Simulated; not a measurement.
**HgS**

Computed with an electronic-structure code (plane waves, PAW, 420 eV cutoff): PBE with spin–orbit coupling, two-component spinors, Γ-centred 10×10×10 mesh, 0.05 eV Gaussian smearing; PAW files: the program's generated set soft_2.

```xyz
2
Lattice="0.0000 2.9839 2.9839 2.9839 0.0000 2.9839 2.9839 2.9839 0.0000" Properties=species:S:1:pos:R:3 pbc="T T T"
Hg    0.0000    0.0000    0.0000
S     4.4759    4.4759    4.4759
```

The chain of runs began from a cell as deposited in COD, expanded in volume.

The cell has space group F-43m (read at 0.01 Å). In it the stress is 0.00, 0.00, 0.00, 0.00, 0.00, 0.00 GPa and the largest force component 0.000 eV/Å. Each change below starts from this cell, without further relaxation. Stress is in GPa, positive in compression, in the order xx, yy, zz, yz, xz, xy; energies are counted from the cell above.

Q: One atom was moved along a Cartesian axis, and these forces appeared. Which atom, and about how far?
```
atom  Fx (eV/Å)      Fy     Fz
 Hg1      0.000  -0.182  0.000
  S2      0.000   0.182  0.000
```

A: Atom 1 (Hg) is moved by 0.08 Å along y; the energy changes by 7.3 meV per cell. Moving the other atom the opposite way is the same thing.

Q: A single strain component, atoms carried along, gave the stress -1.25, -1.25, -1.83, 0.00, 0.00, 0.00. Which component, and about how large?

A: An engineering strain of 3 % in zz; the energy changes by 9.2 meV per cell. The relaxed cell is 6 % larger in volume than the cell of this structure in the Crystallography Open Database (25.05 Å³/atom, 1963).

Timing: 3 timed runs behind this (inputs of 2 atoms) took 10 to 25 s of wall time each, on 4 threads of Arm Neoverse V2. Launch command: `dft run input.yaml --threads 4 --pin off --max-ram 7168MiB --backend cpu --events-out ev --progress --plain --runs-dir out`. The hosts were shared, so the times are rough. The program was a development build.
